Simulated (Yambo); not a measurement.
A run of Yambo 5.3.0:

The input optics5.in:

```
optics
chi
tddft
Chimod= "LRC"
% BndsRnXd
 1 | 29 |
%
NGsBlkXd= 3 Ry
% LongDrXd
 1 | 1 | 0 |
%
% QpntsRXd
 1 | 1 |
%
% EnRngeXd
 0 | 20 | eV
%
% DmRngeXd
 0.3 | 0.3 | eV
%
ETStpsXd= 150
LRC_alpha= -0.1
```

File scf.in:

```
&CONTROL
  calculation = 'scf'
  prefix = 'pwscf'
  outdir = './tmp'
  pseudo_dir = './pseudo'
/
&SYSTEM
  ibrav = 0
  nat = 2
  ntyp = 2
  ecutwfc = 84
  nbnd = 15
  occupations = 'smearing'
  smearing = 'fd'
  degauss = 0.00367493
  force_symmorphic = .true.
/
&ELECTRONS
  conv_thr = 4d-10
  electron_maxstep = 120
  mixing_beta = 0.5
/
ATOMIC_SPECIES
As    74.9216 As.upf
Al    26.9815 Al.upf
CELL_PARAMETERS angstrom
   0.0000000000    2.8304000000    2.8304000000
   2.8304000000    0.0000000000    2.8304000000
   2.8304000000    2.8304000000    0.0000000000
ATOMIC_POSITIONS angstrom
As     4.2456000000    4.2456000000    4.2456000000
Al     0.0000000000    0.0000000000    0.0000000000
K_POINTS automatic
12 12 12 0 0 0
```

nscf.in

```
&CONTROL
  calculation = 'nscf'
  prefix = 'pwscf'
  outdir = './tmp'
  pseudo_dir = './pseudo'
/
&SYSTEM
  ibrav = 0
  nat = 2
  ntyp = 2
  ecutwfc = 84
  nbnd = 29
  occupations = 'fixed'
  force_symmorphic = .true.
/
&ELECTRONS
  conv_thr = 1d-08
  diago_full_acc = .true.
  diago_thr_init = 1d-06
/
ATOMIC_SPECIES
As    74.9216 As.upf
Al    26.9815 Al.upf
CELL_PARAMETERS angstrom
   0.0000000000    2.8304000000    2.8304000000
   2.8304000000    0.0000000000    2.8304000000
   2.8304000000    2.8304000000    0.0000000000
ATOMIC_POSITIONS angstrom
As     4.2456000000    4.2456000000    4.2456000000
Al     0.0000000000    0.0000000000    0.0000000000
K_POINTS automatic
12 12 12 0 0 0
```

Potentials or basis: PseudoDojo 0.4.1 SR PBEsol standard.

Run with:

```sh
$ OMP_NUM_THREADS=1 pw.x -in scf.in > scf.out
$ OMP_NUM_THREADS=1 pw.x -in nscf.in > nscf.out
$ cd tmp/pwscf.save; p2y; mv SAVE ../..; cd ../..
$ OMP_NUM_THREADS=1 yambo
$ OMP_NUM_THREADS=1 yambo -F optics5.in -J optics5 -C optics5_out
```

Hardware: 1 thread of Arm Neoverse V2, on a shared host.

Problem. Estimate the wall time of this run.

Solution. Wall time 2.6 min on 1 thread of Arm Neoverse V2, with other jobs on the host.
